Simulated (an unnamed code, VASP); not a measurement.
HgSe in VASP and in the unnamed code

```xyz
2
Lattice="0.0000 3.0390 3.0390 3.0390 0.0000 3.0390 3.0390 3.0390 0.0000" Properties=species:S:1:pos:R:3 pbc="T T T"
Hg    0.0000    0.0000    0.0000
Se    4.5585    4.5585    4.5585
```

Alike in both runs: task single point; functional PBE; k mesh 8 × 8 × 8; occupations gaussian, width 0.011 eV; no spin polarisation.

```csv
,VASP,unnamed code
version,VASP 6.6.1,unnamed code
potentials or method,"VASP PAW PBE potentials, release 64 (Hg, Se)",unnamed-code PAW
plane-wave cutoff (eV),520,420
valence electrons in the cell,18,36
```

The unnamed code gave:

- gap on the k mesh at the Fermi level (eV): none
- pressure (GPa): 4.7

Estimate VASP's values.

gap on the k mesh at the Fermi level (eV): none; pressure (GPa): 5.0.

A gap of «none» marks a metal or a gap that the smearing closes. The two sets of potentials don't hold the same shells in valence.

Spin-orbit coupling is left out, which matters for the levels of Hg.

Cost of the runs:

- unnamed code: 3.5 s of wall time on 2 threads of an Intel Xeon at 2.5 GHz (Skylake/Cascade Lake), started by `dft run input.yaml --threads 2 --pin off --max-ram 5632MiB --backend cpu --events-out ev --progress --plain --runs-dir out`.

Each time is that of a single run on a shared host, so it is rough. A run may also have computed things that aren't shown. The unnamed code was a development build.
